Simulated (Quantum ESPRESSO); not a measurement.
Crystal: PbO (Litharge).

```
CELL_PARAMETERS angstrom
3.99000 0.00000 0.00000
0.00000 3.99000 0.00000
0.00000 0.00000 5.01000
ATOMIC_POSITIONS crystal
Pb 0.50000 0.00000 0.76000
Pb 0.00000 0.50000 0.24000
O 0.50000 0.50000 0.00000
O 0.00000 0.00000 0.00000
```

Program: Quantum ESPRESSO 7.5. Alike in all runs: task band structure; cell as given; cutoff (eV) 1143; smearing fermi-dirac 0.05 eV.

Problem. Order these runs on this cell by their pressure, lowest first.
A. level LDA; potentials or basis PseudoDojo 0.4.1 SR LDA standard; spin off; k mesh 7 × 7 × 6; form of the LDA correlation PW92
B. level PBE; potentials or basis PseudoDojo 0.4 FR PBE standard; spin SOC, no magnetisation; k mesh 6 × 6 × 5
C. level PBEsol; potentials or basis PseudoDojo 0.4.1 SR PBEsol standard; spin off; k mesh 7 × 7 × 6

Solution. A (-3.3 GPa), C (-0.4 GPa), B (3.4 GPa).

Not every run made on this cell is shown here.

Time and hardware: 3 timed runs behind this (inputs of 4 atoms) needed 2.5 to 8.4 min of wall time each, on one thread of Intel Xeon 6975P-C (Granite Rapids) or Intel Xeon Platinum 8559C (Emerald Rapids). The hosts were shared with other jobs, which can slow a run.
